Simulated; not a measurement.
input.yaml

```yaml
crystal:
  lattice:
    - [2.6595923518, -6.3079949804, 0.0]
    - [2.6595923518, 6.3079949804, 0.0]
    - [0.0, 0.0, 4.6777802763]
  atoms:
    - { symbol: Ba, position: [0.8643094753, 0.1356905247, 0.75] }
    - { symbol: Ba, position: [0.1356905247, 0.8643094753, 0.25] }
    - { symbol: Sn, position: [0.5731327606, 0.4268672394, 0.75] }
    - { symbol: Sn, position: [0.4268672394, 0.5731327606, 0.25] }
basis:
  ecutwfc: 420
kpoints:
  mp_grid: { grid: [10, 10, 10] }
hamiltonian:
  xc: pbesol
scf:
  occupations: { method: gaussian, width: 0.1 }
output:
  forces: true
  stress: true
  eigenvalues: true
relax:
  adjacent_minimum: "off"
  f_tol: 0.01
  max_steps: 30
  cell: { stress_tol: 0.1, fix: [volume] }
```

Command:
```bash
dft run input.yaml --threads 1 --pin off --max-ram 2560MiB --backend cpu --events-out ev --progress --plain --runs-dir out
```

The calculation used an electronic-structure code, DFT PBEsol, scalar-relativistic, plane waves, PAW.

Part of what the program printed, abridged:

```
Pseudopotentials: kind: paw
Pseudopotential: Ba, paw, valence charge 10, recommended cutoff 420 eV (normal)
Pseudopotential: Sn, paw, valence charge 14, recommended cutoff 420 eV (normal)
Functional definition: PBEsol
Crystal: 4 atoms, lattice volume = 156.955 Å³
Basis set: ecut = 420 eV, 3067 PW (Γ), exchange–correlation on 96×96×64 points (8 copies of the dense FFT grid, shifted against one another)
Bands: 29, of which v1, the nominal top of the filled ones, is band 24 counted from 1 (23 counted from 0)
Symmetry: 8 space group operations
Space group: Cmcm (ITA 63), of the structure as read, at distance tolerance 5.4e-5 Å
k-points: 186 of 1000
Initial density: superposition of atomic densities (neutral atoms: chi_scale 0, normalization atom), corrected by the library's trained network
Initial wavefunctions: pseudopotential atomic-orbital guess
Functional: x = pbesol(κ = 0.804, μ = 0.12345679), c = pbesol(β = 0.046)
SCF iter   1: F=—  HF=-23627.760533 eV  |F-HF|=—  |Δ(HF+E_count)|=         —  Δρ=2.27e-3  dr2=1.17e-2  ethr=1.77e-3  ⟨swp⟩=8.8  Hψ=29290  notcnv=0
SCF iter   2: F=—  HF=-23627.755954 eV  |F-HF|=—  |Δ(HF+E_count)|=   4.58e-3  Δρ=1.31e-3  dr2=4.92e-3  ethr=2.44e-5  ⟨swp⟩=2.5  Hψ=10595  notcnv=0  defer=2
SCF iter   3: F=—  HF=-23627.755078 eV  |F-HF|=—  |Δ(HF+E_count)|=   8.76e-4  Δρ=2.92e-4  dr2=2.14e-4  ethr=1.02e-5  ⟨swp⟩=2.0  Hψ=9437  notcnv=0  defer=3
SCF iter   4: F=—  HF=-23627.755056 eV  |F-HF|=—  |Δ(HF+E_count)|=   2.12e-5  Δρ=1.74e-4  dr2=6.65e-5  ethr=4.46e-7  ⟨swp⟩=2.0  Hψ=9432  notcnv=0  defer=3
SCF iter   5: F=—  HF=-23627.755031 eV  |F-HF|=—  |Δ(HF+E_count)|=   2.53e-5  Δρ=3.66e-5  dr2=3.40e-6  ethr=1.39e-7  ⟨swp⟩=2.0  Hψ=9437  notcnv=0  defer=4
SCF iter   6: F=—  HF=-23627.755032 eV  |F-HF|=—  |Δ(HF+E_count)|=   9.21e-7  Δρ=1.47e-5  dr2=5.33e-7  ethr=7.09e-9  ⟨swp⟩=2.9  Hψ=9664  notcnv=0  defer=4
SCF iter   7: F=-23627.755032 eV  HF=-23627.755032 eV  |F-HF|=1.19e-8  |Δ(HF+E_count)|=   6.94e-8  Δρ=3.55e-6  dr2=2.74e-8  ethr=2.08e-10  ⟨swp⟩=8.9  Hψ=29538  notcnv=0
SCF 1 converged in 7 iterations: F = -23627.755032 eV  dr2 = 2.74e-8
relax step   1: F+E_penalty+E_count = -23627.75503190 eV  Δ(F+E_penalty+E_count) = +0.000e0 eV  max|allowed force component| = 5.212e-2 eV/Å  Δτ_max = 0.0000 Å  P = -0.920 GPa  Ω = 156.955 Å³  fix = [volume]  reactions: volume -0.920 GPa (7 SCF iters, dr2 threshold 1.00e-7 eV, accepted)
Initial density: handed on by an earlier stage of this run
Initial wavefunctions: those handed on with the density
SCF iter   1: F=—  HF=-23627.756024 eV  |F-HF|=—  |Δ(HF+E_count)|=         —  Δρ=3.83e-4  dr2=8.87e-4  ethr=1.57e-6  ⟨swp⟩=2.9  Hψ=27518  notcnv=0
SCF iter   2: F=—  HF=-23627.755912 eV  |F-HF|=—  |Δ(HF+E_count)|=   1.11e-4  Δρ=2.50e-4  dr2=4.74e-4  ethr=1.57e-6  ⟨swp⟩=1.0  Hψ=5396  notcnv=0
SCF iter   3: F=—  HF=-23627.755791 eV  |F-HF|=—  |Δ(HF+E_count)|=   1.21e-4  Δρ=5.71e-5  dr2=1.19e-5  ethr=9.87e-7  ⟨swp⟩=2.0  Hψ=7211  notcnv=0
SCF iter   4: F=—  HF=-23627.755789 eV  |F-HF|=—  |Δ(HF+E_count)|=   2.48e-6  Δρ=1.54e-5  dr2=1.70e-6  ethr=2.49e-8  ⟨swp⟩=2.0  Hψ=7127  notcnv=0
SCF iter   5: F=-23627.755788 eV  HF=-23627.755788 eV  |F-HF|=1.53e-8  |Δ(HF+E_count)|=   2.29e-7  Δρ=5.36e-6  dr2=8.53e-8  ethr=3.54e-10  ⟨swp⟩=6.1  Hψ=29247  notcnv=0
SCF 2 converged in 5 iterations: F = -23627.755788 eV  dr2 = 8.53e-8
relax step   2: F+E_penalty+E_count = -23627.75578832 eV  Δ(F+E_penalty+E_count) = -7.564e-4 eV  max|allowed force component| = 1.031e-2 eV/Å  Δτ_max = 0.0079 Å  P = -0.871 GPa  Ω = 156.955 Å³  energy of the carried Pulay correction = +1.102e-16 eV  fix = [volume]  reactions: volume -0.871 GPa (5 SCF iters, dr2 threshold 1.70e-7 eV, accepted)
SCF iter   1: F=—  HF=-23627.755909 eV  |F-HF|=—  |Δ(HF+E_count)|=         —  Δρ=1.43e-4  dr2=1.97e-4  ethr=3.04e-7  ⟨swp⟩=3.0  Hψ=30198  notcnv=0
SCF iter   2: F=—  HF=-23627.755886 eV  |F-HF|=—  |Δ(HF+E_count)|=   2.30e-5  Δρ=9.36e-5  dr2=9.22e-5  ethr=3.04e-7  ⟨swp⟩=1.3  Hψ=5448  notcnv=0
SCF iter   3: F=—  HF=-23627.755863 eV  |F-HF|=—  |Δ(HF+E_count)|=   2.27e-5  Δρ=2.23e-5  dr2=3.14e-6  ethr=1.92e-7  ⟨swp⟩=2.1  Hψ=7015  notcnv=0
SCF iter   4: F=—  HF=-23627.755858 eV  |F-HF|=—  |Δ(HF+E_count)|=   5.16e-6  Δρ=1.13e-5  dr2=3.78e-7  ethr=6.54e-9  ⟨swp⟩=2.9  Hψ=9655  notcnv=0
SCF iter   5: F=—  HF=-23627.755858 eV  |F-HF|=—  |Δ(HF+E_count)|=   2.46e-8  Δρ=2.72e-6  dr2=2.11e-8  ethr=7.87e-10  ⟨swp⟩=2.8  Hψ=9397  notcnv=0
SCF iter   6: F=-23627.755858 eV  HF=-23627.755858 eV  |F-HF|=6.80e-10  |Δ(HF+E_count)|=   9.55e-9  Δρ=8.67e-7  dr2=1.85e-9  ethr=1.38e-11  ⟨swp⟩=6.2  Hψ=24018  notcnv=0
SCF 3 converged in 6 iterations: F = -23627.755858 eV  dr2 = 1.85e-9
relax step   3: F+E_penalty+E_count = -23627.75585828 eV  Δ(F+E_penalty+E_count) = -6.996e-5 eV  max|allowed force component| = 7.555e-4 eV/Å  Δτ_max = 0.0035 Å  P = -0.863 GPa  Ω = 156.955 Å³  energy of the carried Pulay correction = +6.122e-18 eV  fix = [volume]  reactions: volume -0.863 GPa (6 SCF iters, dr2 threshold 6.64e-9 eV, accepted)
Initial wavefunctions: pseudopotential atomic-orbital guess (no wavefunctions were taken with the density)
SCF iter   1: F=—  HF=-23627.755858 eV  |F-HF|=—  |Δ(HF+E_count)|=         —  Δρ=1.92e-6  dr2=5.41e-9  ethr=2.65e-7  ⟨swp⟩=3.5  Hψ=44330  notcnv=0
SCF iter   2: F=—  HF=-23627.755858 eV  |F-HF|=—  |Δ(HF+E_count)|=   4.28e-7  Δρ=1.12e-6  dr2=2.35e-9  ethr=1.13e-11  ⟨swp⟩=3.9  Hψ=14596  notcnv=0
SCF iter   3: F=—  HF=-23627.755858 eV  |F-HF|=—  |Δ(HF+E_count)|=  1.67e-10  Δρ=7.53e-7  dr2=1.24e-9  ethr=4.89e-12  ⟨swp⟩=1.8  Hψ=8565  notcnv=0
SCF iter   4: F=—  HF=-23627.755858 eV  |F-HF|=—  |Δ(HF+E_count)|=  4.44e-10  Δρ=4.21e-7  dr2=2.65e-10  ethr=2.58e-12  ⟨swp⟩=2.0  Hψ=9504  notcnv=0
SCF iter   5: F=-23627.755858 eV  HF=-23627.755858 eV  |F-HF|=8.73e-11  |Δ(HF+E_count)|=  8.73e-11  Δρ=2.43e-7  dr2=9.71e-11  ethr=1.00e-12  ⟨swp⟩=6.9  Hψ=24740  notcnv=0
SCF 4 converged in 5 iterations: F = -23627.755858 eV  dr2 = 9.71e-11
SCF converged after 5 iterations
Free energy (F): -23627.755858 eV
Harris-Foulkes:  -23627.755858 eV  (|F-HF|=8.73e-11)
Internal energy: -23627.747975 eV  (E = F + TS)
E sigma→0 (E₀):  -23627.751917 eV
Entropy (-TS):   -0.007883 eV (-1.971 meV/atom)
Fermi energy:    8.346948 eV
--- Per-component energies (eV) ---
  E_band       = -331.687257
  E_kinetic    = 712.427275
  E_local      = -3134.174317  (includes V_loc(G=0)·N_el)
  E_nonlocal   = 55.698793
  E_hartree    = 1642.881426
  E_xc         = -1091.567824
  E_vxc        = -464.495922  (∫ρ·V_xc dr)
  E_paw        = -18413.129690  (= ΣΔE_a)
  E_vpaw       = -786.906384  (= ΣTr[D̂ρ^β])
  E_aug_tail   = -0.000005  (compensation charges beyond the density's cutoff)
  E_ewald      = -3400.756179
  E_core_change = 0.872546  (= ΣΔE_core)
  E_smearing   = -0.007883  (= −TS)
--- Forces (eV/Å), atoms counted from 1 ---
  atom   1  Ba     0.00000000     0.00076740     0.00000000
  atom   2  Ba     0.00000000    -0.00076740     0.00000000
  atom   3  Sn     0.00000000     0.00019879     0.00000000
  atom   4  Sn     0.00000000    -0.00019879     0.00000000
--- Stress (GPa, compression-positive) ---
       -0.877496       0.000000       0.000000
        0.000000      -0.855743       0.000000
        0.000000       0.000000      -0.854283
  P = ⅓ Tr σ = -0.8625 GPa (-8.625 kbar)
--- Band table (eV; the first three rows and the last of 186) ---
  k-point 0: bands = ["-19.9491", "-19.8911", "-12.7548", "-12.6573", "-12.5856", "-12.5817", "-12.5247", "-12.4974", "-12.4869", "-12.4753", "-12.4447", "-12.4304", "-5.4364", "-5.1639", "-5.1411", "-5.1409", "-4.9582", "-4.9337", "-0.3040", "2.9466", "6.7852", "6.9381", "7.2467", "8.0376", "9.1120", "9.4532", "10.1520", "10.1751", "10.9991"]
  k-point 1: bands = ["-19.9469", "-19.8918", "-12.7528", "-12.6508", "-12.5911", "-12.5817", "-12.5286", "-12.4997", "-12.4845", "-12.4745", "-12.4444", "-12.4309", "-5.4245", "-5.1598", "-5.1572", "-5.1379", "-4.9671", "-4.9599", "-0.2257", "2.9291", "6.6797", "6.8560", "6.9174", "8.5332", "8.8264", "9.4139", "10.0004", "10.2736", "10.5355"]
  k-point 2: bands = ["-19.9407", "-19.8938", "-12.7460", "-12.6330", "-12.6069", "-12.5812", "-12.5378", "-12.5061", "-12.4793", "-12.4725", "-12.4439", "-12.4325", "-5.3906", "-5.1980", "-5.1487", "-5.1296", "-5.0274", "-4.9938", "0.0030", "2.8205", "6.0269", "6.8730", "7.0305", "8.2761", "8.9153", "9.0522", "9.8229", "9.9768", "11.2991"]
  k-point 185: bands = ["-19.9116", "-19.9116", "-12.6872", "-12.6872", "-12.5683", "-12.5683", "-12.5552", "-12.5552", "-12.4690", "-12.4690", "-12.4405", "-12.4405", "-5.4536", "-5.4536", "-5.1166", "-5.1166", "-4.9750", "-4.9750", "1.5476", "1.5476", "5.7200", "5.7200", "7.3629", "7.3629", "9.0802", "9.0802", "10.3272", "10.3272", "10.3425"]
--- Relaxed structure (3 steps of the walk, 3 accepted, 1 SCFs on fresh bases) ---
  F+E_penalty+E_count = -23627.75585837 eV   max|allowed force component| = 7.674e-4 eV/Å   (the final SCF, on the basis selected at the relaxed cell)
  cell:  # Å, volume = 156.9554 Å³
    - [2.65695372, -6.31605000, 0.0]
    - [2.65695372, 6.31605000, 0.0]
    - [0.0, 0.0, 4.67645416]
  atoms:
    - { symbol: Ba, position: [0.86520752, 0.13479247, 0.74999999] }
    - { symbol: Ba, position: [0.13479247, 0.86520752, 0.24999999] }
    - { symbol: Sn, position: [0.57265179, 0.42734820, 0.74999999] }
    - { symbol: Sn, position: [0.42734820, 0.57265179, 0.24999999] }
```

The relaxation met its thresholds.

It took 56 s on 1 thread of AMD EPYC 9R45 96-Core Processor (Zen 5), with other jobs on the host, peak memory 0.95 GiB.